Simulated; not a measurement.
**How far is PAW off for InTe?**

```yaml
crystal:
  lattice:
    - [0.00000, 3.11983, 3.11983]
    - [3.11983, 0.00000, 3.11983]
    - [3.11983, 3.11983, 0.00000]
  atoms:
    - { symbol: In, position: [0.00000, 0.00000, 0.00000] }
    - { symbol: Te, position: [0.50000, 0.50000, 0.50000] }
```

Atom numbers follow the list: In1, Te2.

Structure from Materials Project entry mp-2597 (possibly hypothetical), not relaxed further.

No spin–orbit coupling, which matters for the heavy atoms here.

Methods: DFT, LDA, PAW with the program's default frozen-core files, scalar-relativistic; DFT, LDA, all-electron LAPW, scalar-relativistic.

For PAW: a Γ-centred 9×9×9 k mesh, Fermi–Dirac smearing of 0.08 eV, cutoff 420 eV, no spin polarisation; the PAW files were made with PBE, and the program remakes their frozen cores for this functional. LAPW targets a basis error of 0.25 meV/atom. The runs share mesh, smearing and spin set-up. Plane-wave (PAW) pressures include the program's estimate of the Pulay term.

Stress and pressure are positive in compression.

Levels count from the Fermi level.

PAW results:

```tsv
quantity	PAW
pressure (GPa)	-2.92
highest filled level at Γ (eV)	-1.550
lowest empty level at Γ (eV)	5.120
highest filled level at K (eV)	-1.457
lowest empty level at K (eV)	3.994
highest filled level at U (eV)	-1.457
lowest empty level at U (eV)	3.994
```

Q: What does full-potential LAPW give for the same quantities?

A: 
```json
{"quantity": "pressure (GPa)", "LAPW": "-2.90"}
{"quantity": "highest filled level at Γ (eV)", "LAPW": "-1.551"}
{"quantity": "lowest empty level at Γ (eV)", "LAPW": "5.120"}
{"quantity": "highest filled level at K (eV)", "LAPW": "-1.457"}
{"quantity": "lowest empty level at K (eV)", "LAPW": "3.994"}
{"quantity": "highest filled level at U (eV)", "LAPW": "-1.457"}
{"quantity": "lowest empty level at U (eV)", "LAPW": "3.994"}
```

Time and hardware: of two timed runs behind this (inputs of 2 atoms), the shorter needed 4.4 s of wall time and the longer 12 s, on one thread (processor not recorded). Launch command: `dft run input.yaml --threads 1 --pin off --max-ram 2048MiB --backend cpu --events-out ev --progress --plain --runs-dir out`. The program was a development build.
